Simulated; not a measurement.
Band table of SbAs

```
Sb As
1.0
     2.03271    1.17359    3.71659
    -2.03271    1.17359    3.71659
     0.00000   -2.34718    3.71659
Sb As
1 1
Direct
  0.77090 0.77090 0.77090
  0.22910 0.22910 0.22910
```

The base volume is that of a database entry, so it needn't be at zero pressure; the structure needn't be the stable phase, at rest or compressed.

Level of theory: DFT with PBE, scalar-relativistic, in the program; a Γ-centred 11×11×11 k mesh, Fermi–Dirac smearing of 0.05 eV, no spin polarisation. LAPW: all electrons, basis error target 1 meV/atom.

Spin–orbit coupling is left out, which matters for the heavy atoms.

Path points, in fractions of the reciprocal vectors: Γ (0.000, 0.000, 0.000), T (-0.500, -0.500, -0.500), H2 (-0.500, -0.233, -0.767), H0 (-0.233, 0.233, -0.500), L (0.000, 0.000, -0.500), S0 (0.000, 0.367, -0.367), S2 (-0.367, 0.000, -0.633), F (-0.500, 0.000, -0.500). The distance column jumps between branches of the path. Levels in eV from the Fermi level; bands 19 to 26, counted from the lowest band of the run. The gap is zero, the pressure 1.17 GPa.

```
# k(1/Å) point b19 b20 b21 b22 b23 b24 b25 b26
0.000 Γ -13.61 -5.55 -2.27 -1.83 -1.83 1.86 2.83 2.83
0.121 - -13.56 -5.81 -2.07 -1.82 -1.82 1.85 2.69 2.69
0.242 - -13.44 -6.43 -1.79 -1.79 -1.65 1.82 2.33 2.33
0.362 - -13.25 -7.17 -1.75 -1.75 -1.23 1.77 1.87 1.87
0.483 - -13.00 -7.91 -1.68 -1.68 -0.93 1.42 1.42 1.69
0.604 - -12.73 -8.56 -1.60 -1.60 -0.74 1.03 1.03 1.60
0.725 - -12.49 -9.02 -1.54 -1.54 -0.65 0.77 0.77 1.52
0.845 T -12.40 -9.20 -1.51 -1.51 -0.62 0.68 0.68 1.48
0.963 - -12.36 -9.17 -2.24 -1.70 -0.07 0.27 0.96 2.08
1.081 - -12.24 -9.10 -3.21 -2.24 -0.10 0.31 1.89 2.95
1.199 - -12.04 -9.01 -4.07 -2.97 -0.28 0.52 3.03 3.66
1.317 - -11.79 -8.94 -4.73 -3.71 -0.41 0.72 3.97 4.11
1.434 - -11.51 -8.96 -5.11 -4.36 -0.58 0.90 4.27 4.57
1.552 - -11.22 -9.09 -5.14 -4.87 -0.82 1.00 4.49 4.71
1.670 H2 -11.01 -9.30 -5.18 -4.86 -1.10 1.00 4.70 4.79
2.337 H0 -11.01 -9.30 -5.18 -4.86 -1.10 1.00 4.70 4.79
2.440 - -10.93 -9.46 -5.24 -4.43 -1.36 0.91 4.69 4.82
2.543 - -10.96 -9.58 -5.08 -3.85 -1.61 0.76 4.30 4.45
2.646 - -11.08 -9.67 -4.70 -3.18 -1.83 0.60 3.39 3.87
2.748 - -11.22 -9.74 -4.14 -2.50 -1.94 0.43 2.32 3.16
2.851 - -11.34 -9.80 -3.45 -2.28 -1.48 0.26 1.29 2.36
2.954 - -11.41 -9.84 -2.74 -2.33 -0.72 -0.08 0.60 1.56
3.057 L -11.44 -9.86 -2.36 -2.34 -0.47 -0.22 0.46 1.08
3.191 - -11.72 -9.50 -2.37 -2.32 -0.69 0.04 0.59 1.16
3.325 - -12.22 -8.76 -2.39 -2.26 -0.96 0.46 0.94 1.37
3.458 - -12.69 -7.92 -2.38 -2.17 -1.23 0.95 1.44 1.70
3.592 - -13.08 -7.07 -2.33 -2.06 -1.49 1.47 1.94 2.09
3.726 - -13.37 -6.31 -2.25 -1.95 -1.73 1.89 2.32 2.48
3.859 - -13.55 -5.76 -2.24 -1.86 -1.83 1.93 2.66 2.74
3.993 Γ -13.61 -5.55 -2.27 -1.83 -1.83 1.86 2.83 2.83
4.155 - -13.52 -5.83 -2.26 -1.92 -1.80 1.96 2.46 2.82
4.317 - -13.26 -6.55 -2.54 -1.88 -1.65 1.64 1.90 2.80
4.479 - -12.84 -7.44 -3.16 -1.74 -1.38 0.82 1.35 3.10
4.641 - -12.28 -8.33 -3.87 -1.85 -1.33 0.46 1.08 3.60
4.802 - -11.63 -9.10 -4.55 -2.28 -1.85 0.96 1.39 4.22
4.964 - -11.07 -9.56 -5.09 -2.81 -2.50 1.88 2.11 4.93
5.126 S0 -10.97 -9.40 -5.44 -3.28 -3.05 2.90 2.98 4.89
5.717 S2 -10.97 -9.40 -5.44 -3.28 -3.05 2.90 2.98 4.89
5.776 - -11.03 -9.23 -5.51 -3.42 -3.21 3.01 3.37 4.59
5.835 - -11.11 -9.05 -5.54 -3.54 -3.35 2.82 3.76 4.64
5.894 - -11.18 -8.89 -5.54 -3.64 -3.47 2.47 4.13 4.93
5.953 - -11.25 -8.76 -5.52 -3.72 -3.56 2.12 4.46 5.27
6.012 - -11.29 -8.66 -5.49 -3.77 -3.63 1.84 4.73 5.59
6.071 - -11.32 -8.60 -5.47 -3.81 -3.67 1.66 4.91 5.83
6.130 F -11.33 -8.59 -5.46 -3.82 -3.68 1.60 4.98 5.91
```

The run behind this (2 atoms in its input) took 74 s on one thread of Intel Xeon Platinum 8488C (Sapphire Rapids), with a peak memory of 0.55 GiB. Launch command: `dft run input.yaml --threads 1 --pin off --max-ram 2048MiB --backend cpu --events-out ev --progress --plain --runs-dir out`. The host was shared, and the program was a development build.
